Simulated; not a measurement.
Density of states of YSi₂Pd₂ (I4/mmm, a = 4.098 Å, b = 4.098 Å, c = 9.901 Å, α = 90.00°, β = 90.00°, γ = 90.00°), in states per eV and primitive cell, averaged over bins of 0.4 eV. The calculation used an electronic-structure code, DFT PBEsol, scalar-relativistic, plane waves, PAW.

Cutoff 420 eV; k points 12×12×12 on the computed 5-atom cell (Γ-centred); Gaussian smearing, width 0.10 eV; no spin polarisation.

The cell is relaxed at this level. The states (both spins) are summed by tetrahedra on a 18×18×18 mesh at the self-consistent density. Energies are bin centres; the table starts no lower than −8 eV and ends at 6 eV, or lower where the solved bands end.

It is a metal at this level.

```csv
E − E_F (eV),total,Pd 4d,Si 3p,Y 4d,Si 3s
-7.85,2.22,0.61,0.39,0.20,0.95
-7.45,1.12,0.36,0.17,0.05,0.52
-7.05,0.00,0.00,0.00,0.00,0.00
-6.65,0.00,0.00,0.00,0.00,0.00
-6.25,0.47,0.25,0.17,0.02,0.00
-5.85,3.02,1.53,1.13,0.13,0.02
-5.45,4.24,2.41,1.39,0.15,0.03
-5.05,4.60,3.32,1.04,0.14,0.01
-4.65,5.05,3.69,1.04,0.19,0.02
-4.25,10.02,7.78,1.45,0.41,0.15
-3.85,6.35,5.00,0.83,0.28,0.10
-3.45,7.30,5.86,0.90,0.28,0.08
-3.05,7.91,6.74,0.75,0.17,0.09
-2.65,3.60,2.62,0.67,0.08,0.08
-2.25,1.60,0.88,0.42,0.11,0.09
-1.85,2.45,0.89,0.83,0.40,0.16
-1.45,2.21,0.65,0.87,0.42,0.10
-1.05,2.04,0.59,0.75,0.46,0.07
-0.65,3.19,1.13,1.09,0.73,0.05
-0.25,3.13,1.14,0.94,0.81,0.07
0.15,2.05,0.56,0.62,0.60,0.08
0.55,1.71,0.37,0.53,0.58,0.07
0.95,1.50,0.27,0.44,0.60,0.05
1.35,1.16,0.18,0.32,0.52,0.03
1.75,1.30,0.15,0.29,0.68,0.03
2.15,1.47,0.13,0.27,0.79,0.09
2.55,2.26,0.19,0.34,1.18,0.24
2.95,2.49,0.15,0.32,1.43,0.21
3.35,3.80,0.22,0.52,2.12,0.33
3.75,4.70,0.26,0.76,2.53,0.42
4.15,4.23,0.23,0.83,2.18,0.35
4.55,2.90,0.16,0.73,1.00,0.21
4.95,4.15,0.17,1.15,1.25,0.19
5.35,3.44,0.11,1.05,0.89,0.18
5.75,2.83,0.07,0.81,0.51,0.17
```

The columns after the total are the main Löwdin projections on the occupied valence shells of the potentials; 5 others are left out. The rest of the total lies in those, in shells that are empty in the free atom, which aren't projected, and between the atoms.

Cost: 1 run of about 2.1 core-minutes, on Arm Neoverse V2 (shared hosts).